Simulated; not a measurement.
**Structure relaxation of ZrPbO₃**

All numbers below come from an electronic-structure code, DFT r2SCAN, scalar-relativistic, plane waves, PAW.

The start is a database structure of ZrPbO₃, space group Amm2 (No. 38).

Input of the last, converged step (default PAW datasets):

```yaml
crystal:
  lattice:
    - [4.1301013871, 0.0, 0.0]
    - [0.0, 2.9478252645, 3.0158258452]
    - [0.0, -2.9478252645, 3.0158258452]
  atoms:
    - { symbol: Zr, position: [0.5, 0.5064057858, 0.5064057858] }
    - { symbol: Pb, position: [0.0, 0.94765331, 0.94765331] }
    - { symbol: O, position: [0.5, 0.0305716931, 0.5627784027] }
    - { symbol: O, position: [0.5, 0.5627784027, 0.0305716931] }
    - { symbol: O, position: [0.0, 0.5595898085, 0.5595898085] }
basis:
  ecutwfc: 500
kpoints:
  mp_grid: { grid: [6, 6, 6] }
hamiltonian:
  xc: r2scan
scf:
  occupations: { method: gaussian, width: 0.02 }
output:
  forces: true
  stress: true
  eigenvalues: true
relax:
  adjacent_minimum: "off"
  f_tol: 0.01
  max_steps: 80
  cell: { stress_tol: 0.05 }
```

Launched as:

```bash
dft run input.yaml --threads 1 --pin off --max-ram 3072MiB --backend cpu --events-out ev --progress --plain --runs-dir out
```

It took 2.5 min on 1 thread of Arm Neoverse V2, with other jobs on the host, peak memory 0.52 GiB.

The program printed at the end:

```
SCF converged after 5 iterations
Free energy (F): -17827.354976 eV
Harris-Foulkes:  -17827.354976 eV  (|F-HF|=3.64e-12)
Internal energy: -17827.354976 eV  (E = F + TS)
E sigma→0 (E₀):  -17827.354976 eV
Fermi energy:    10.721955 eV
--- Per-component energies (eV) ---
  E_band       = -171.794253
  E_kinetic    = 1150.147199
  E_local      = -2655.699667  (includes V_loc(G=0)·N_el)
  E_nonlocal   = 568.164550
  E_hartree    = 963.430525
  E_xc         = -587.661637
  E_vxc        = -677.567033  (∫ρ·V_xc dr)
  E_paw        = -13879.782991  (= ΣΔE_a)
  E_vpaw       = -527.163054  (= ΣTr[D̂ρ^β])
  E_aug_tail   = 0.003052  (compensation charges beyond the density's cutoff)
  E_vtau       = 43.459706  (kinetic-family band-sum trace: ∫τ·v_τ [+ j·A + Jᵃ·Aᵃ] dr)
  E_ewald      = -3386.660945
  E_core_change = 0.704938  (= ΣΔE_core)
  E_smearing   =  0.000000  (= −TS)
  E_closure    = 0.000000  (closes the sum)
  Σ components = -17827.354976   (vs F -17827.354976, Δ=0.00e0)
--- Forces (eV/Å), atoms counted from 1 ---
  atom   1  Zr     0.00000000     0.00000000     0.00363495
  atom   2  Pb     0.00000000     0.00000000     0.00197719
  atom   3  O      0.00000000     0.00066676     0.00024088
  atom   4  O      0.00000000    -0.00066676     0.00024088
  atom   5  O      0.00000000     0.00000000    -0.00609805
  max |Σ_I F_I| component: 4.15e-6 eV/Å
--- Stress (GPa, compression-positive) ---
       -0.013330       0.000000       0.000000
        0.000000       0.015184       0.000000
        0.000000       0.000000       0.018070
  P = ⅓ Tr σ = 0.0066 GPa (0.066 kbar)
--- Relaxed structure (5 steps of the walk, 5 accepted, 1 SCFs on fresh bases) ---
  F+E_penalty+E_count = -17827.35497617 eV   max|allowed force component| = 6.097e-3 eV/Å   (the final SCF, on the basis selected at the relaxed cell)
  cell:  # Å, volume = 73.3848 Å³
    - [4.133962, 0.0, 0.0]
    - [0.0, 2.947003, 3.011821]
    - [0.0, -2.947003, 3.011821]
  atoms:
    - { symbol: Zr, position: [0.5, 0.507159, 0.507159] }
    - { symbol: Pb, position: [0.0, 0.947996, 0.947996] }
    - { symbol: O, position: [0.5, 0.030552, 0.562077] }
    - { symbol: O, position: [0.5, 0.562077, 0.030552] }
    - { symbol: O, position: [0.0, 0.559214, 0.559214] }
```

Absolute energies hang on the potentials; compare differences alone.

The result has space group Amm2 (No. 38). Zr has 4 O at 2.02–2.09 Å and 2 O at 2.22 Å; Pb has 1 O at 2.34 Å and 4 O at 2.65 Å; around O on Wyckoff site e (2 atoms of the primitive cell) lie 1 Zr at 2.02 Å and 1 Zr at 2.22 Å; O on Wyckoff site a (1 atom of the primitive cell) has 2 Zr at 2.09 Å and 1 Pb at 2.34 Å.

Against the elements it lies at -2.706 eV/atom. Energies over the elements count from the elements' standard structures at the same level (O₂ as a molecule), with no empirical corrections.

Spin–orbit coupling is left out.

A structure relaxed within its symmetry needn't be a true minimum.